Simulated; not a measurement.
Clean, relaxed (110) surface of ZnSe, space group F-43m (No. 216) (top face towards +c; held atoms: 1, 2, 3, 4, 5, 6, 7, 8):

```yaml
crystal:
  lattice:
    - [7.99728, 0.00000, 0.00000]
    - [0.00000, 5.65493, 0.00000]
    - [0.00000, 0.00000, 21.99796]
  atoms:
    - { symbol: Zn, position: [0.25000, 0.50000, 0.36367] }
    - { symbol: Zn, position: [0.75000, 0.50000, 0.36367] }
    - { symbol: Se, position: [0.50000, 0.25000, 0.36367] }
    - { symbol: Se, position: [0.00000, 0.25000, 0.36367] }
    - { symbol: Zn, position: [0.50000, 0.00000, 0.45456] }
    - { symbol: Zn, position: [0.00000, 0.00000, 0.45456] }
    - { symbol: Se, position: [0.75000, 0.75000, 0.45456] }
    - { symbol: Se, position: [0.25000, 0.75000, 0.45456] }
    - { symbol: Zn, position: [0.75000, 0.50499, 0.55000] }
    - { symbol: Zn, position: [0.25000, 0.50499, 0.55000] }
    - { symbol: Se, position: [0.00000, 0.25366, 0.54573] }
    - { symbol: Se, position: [0.50000, 0.25366, 0.54573] }
    - { symbol: Zn, position: [0.00000, 0.93205, 0.61623] }
    - { symbol: Zn, position: [0.50000, 0.93205, 0.61623] }
    - { symbol: Se, position: [0.25000, 0.72815, 0.64511] }
    - { symbol: Se, position: [0.75000, 0.72815, 0.64511] }
```

Computed with DFT PBE+D3(BJ), scalar-relativistic, plane waves, PAW. Settings: cutoff 420 eV, Γ-centred mesh 2×3×1 on the computed 21-atom cell, Gaussian smearing of 0.05 eV; no spin polarisation. A dipole correction removes the field between periodic images along c.

SiF4 is put on the top face, one molecule per 45.2 Å², and relaxed from 2 starts; the cell is lengthened along c to keep the vacuum. E_ads is per molecule, from the clean relaxed slab and the free relaxed molecule; negative means bound; no zero-point or thermal terms, forces under 0.04 eV/Å, and the free molecule is spin-polarised where open-shell. Heights count from the highest slab atom. Δp counts per cell along +c.

```csv
start,E_ads (eV),molecule,lowest atom's height (Å),shortest contact,Δp (e·Å)
"heteroatom down, lowest atom F over a bridge Zn-Zn site",-0.36,whole,1.59,F–Zn 2.90 Å,+0.009
"flat, lowest atom F over a top Se site",-0.36,whole,1.61,F–Zn 2.93 Å,+0.010
```

Each end is the local minimum that its start leads to.

Wall times, where recorded: PBE+D3(BJ) cell relaxation (2 atoms), 17 s; PBE+D3(BJ) single point (3 runs, 5 to 21 atoms), 3.8 to 41 s each; PBE+D3(BJ) relaxation (3 runs, 16 to 21 atoms), 47 s to 27 min each. They ran on 4 threads of various Arm Neoverse and Intel Xeon processors. Launch command: `dft run input.yaml --threads 4 --pin off --max-ram 10240MiB --backend cpu --events-out ev --progress --plain --runs-dir out`. The times give a sense of scale, and aren't a controlled comparison. The hosts were shared with other jobs. The program was a development build.
